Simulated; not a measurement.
**Na interstitial in AlGaP2**

The calculation used DFT PBE, scalar-relativistic, plane waves, PAW. Run with 420 eV cutoff, 2×2×2 k-mesh, shifted by half a step, Gaussian smearing of 0.01 eV, collinear spin in charge 0 alone.

Host crystal, relaxed:

```
Al Ga P
1.0
     3.89608    0.00000    0.00000
     0.00000    3.89608    0.00000
     0.00000    0.00000    5.50200
Al Ga P
1 1 2
Direct
  0.50000 0.50000 0.50000
  0.00000 0.00000 0.00000
  0.00000 0.50000 0.25116
  0.50000 0.00000 0.74884
```

Supercell of 32 atoms, rows in host cell vectors: 0 -2 1; 0 2 1; -2 0 -1. Atoms relax at the host's cell from a start displaced at random by 0.06 Å near the defect, so other minima may exist. The cell is small, so energies carry finite-size errors of tenths of an eV. The host's Kohn–Sham gap is 1.63 eV. Atoms are taken from and returned to the elements' standard states. Charged cells are corrected for image charges with the computed static dielectric tensor (mean 11.6) and aligned with the host's potential at far atoms (alignment terms reach 0.21 eV). No band-filling term is added, and the Fermi level counts from the host's valence band top.

Defect: Na interstitial at (0.500, 0.500, 0.000) of the host cell.

(1) What is the formation energy of the neutral defect?

(2) Does the neutral defect carry a moment, and how do its surroundings relax?

(3) Charges +1, 0 were computed. Which is stable where in the gap?

Results:

(1) 2.02 eV.

(2) It changes the cell's moment by 0.50 μB (a fraction, from partly filled bands). The nearest neighbours before are 4 P at 2.39 Å, 2 Al at 2.75 Å, 4 Ga at 2.75 Å; after relaxation the atoms near the site are 4 P at 2.49 Å, 4 Ga at 2.84 Å, 2 Al at 2.85 Å; the largest move is 0.11 Å.

(3) Among the charges computed the stable one is +1 at the valence band top, changing to 0 at 1.53 eV. In charge 0 the cell has partly filled bands: a level of the defect may be part filled, the carrier may sit in the host's bands, or levels may cross between the k points, so transitions that involve it are doubtful. Other sites of the defect weren't tried. Levels between neighbouring charges: (+1/0) 1.53 eV.

Timing: 7 of the runs behind this took 1.9 s to 2.1 min of wall time each (median 7.1 s), on 1 to 4 threads of Arm Neoverse V2 or Intel Xeon 6975P-C (Granite Rapids), where recorded. For example: PBE single point (32 atoms), 7.1 s on 4 threads; PBE relaxation (2 runs, 33 atoms), 30 s to 2.1 min each on 4 threads. Launch command of the longest: `dft run input.yaml --threads 4 --pin off --max-ram 10240MiB --backend cpu --events-out ev --progress --plain --runs-dir out`. Each time covers all that its run computed. Some machines were shared, and the program was a development build.
